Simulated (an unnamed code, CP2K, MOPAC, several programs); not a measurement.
Energy against volume for a 3-atom cell of Cs2O started from a crystallographic database, at fixed shape and fractional coordinates, computed by several methods (PBE and r2SCAN, where shown, with plane waves in the unnamed code); the cell shown is that of r2SCAN. With free coordinates or axes held, a curve is too stiff, and on another method's shape its minimum isn't the method's own volume. It is trigonal, R-3m (No. 166); a = 4.188 Å, c = 20.270 Å in the conventional setting, 34.21 Å³ an atom. Around Cs lie 3 O at 2.85 Å; around O lie 6 Cs at 2.85 Å. The values are computed, spin-unpolarised, and not measurements. Energies count from each curve's lowest point; fits are third-order Birch-Murnaghan.

```
Cs O
1.0
     2.09383    1.20887    6.75678
    -2.09383    1.20887    6.75678
     0.00000   -2.41774    6.75678
Cs O
2 1
Direct
  0.25884 0.25884 0.25884
  0.74116 0.74116 0.74116
  0.00000 0.00000 0.00000
```

PBE/SZV (CP2K), on the shape of the cell shown:
```tsv
V (Å³/atom)	E (meV/atom)
30.100	833.47
32.153	544.18
34.205	317.78
36.257	139.73
38.310	0.00
```
This method gives a far smaller gap than DFT in a full basis, or none.
The lowest point is an end point, so the minimum isn't bracketed.

light PBE (260 eV, its own mesh), on the shape of the cell shown:
```csv
V (Å³/atom),E (meV/atom)
31.469,31.49
32.837,13.89
34.205,9.51
35.573,0.00
36.941,0.69
38.310,11.53
```
The points scatter about a smooth fit, as a low cutoff and a light mesh can make them, so no fit is quoted.

PBE/DZVP (CP2K), on the shape of the cell shown:
```
V (Å³/atom)  E (meV/atom)
     30.100         84.13
     32.153         30.79
     34.205          5.83
     36.257          0.00
     38.310          7.56
```
V₀ = 35.99 Å³ an atom and B₀ = 19 GPa.

PM7 (MOPAC), on the shape of the cell shown, as a cluster of 81 atoms at the zone centre:
```csv
V (Å³/atom),E (meV/atom)
30.100,346.97
32.153,148.61
34.205,42.08
36.257,0.00
38.310,13.82
```
The points scatter about a smooth fit, so no fit is quoted.

r2SCAN, on the shape of its own relaxed cell:

| V (Å³/atom) | E (meV/atom) |
| --- | --- |
| 32.153 | 10.17 |
| 33.179 | 2.40 |
| 34.205 | 0.00 |
| 35.231 | 2.09 |
| 36.257 | 7.92 |

V₀ = 34.21 Å³ an atom and B₀ = 23 GPa.

Spin-orbit coupling is left out.

Wall-clock times, where recorded: PBE single point in the unnamed code (6 runs, 3 atoms), 0.66 to 0.81 s each on 2 threads; r2SCAN single point in the unnamed code (5 runs, 3 atoms), 5.4 to 6 s each on 2 threads. They ran on Arm Neoverse V1. Each time covers all that its run computed. The hosts were shared with other jobs. The unnamed code was a development build.
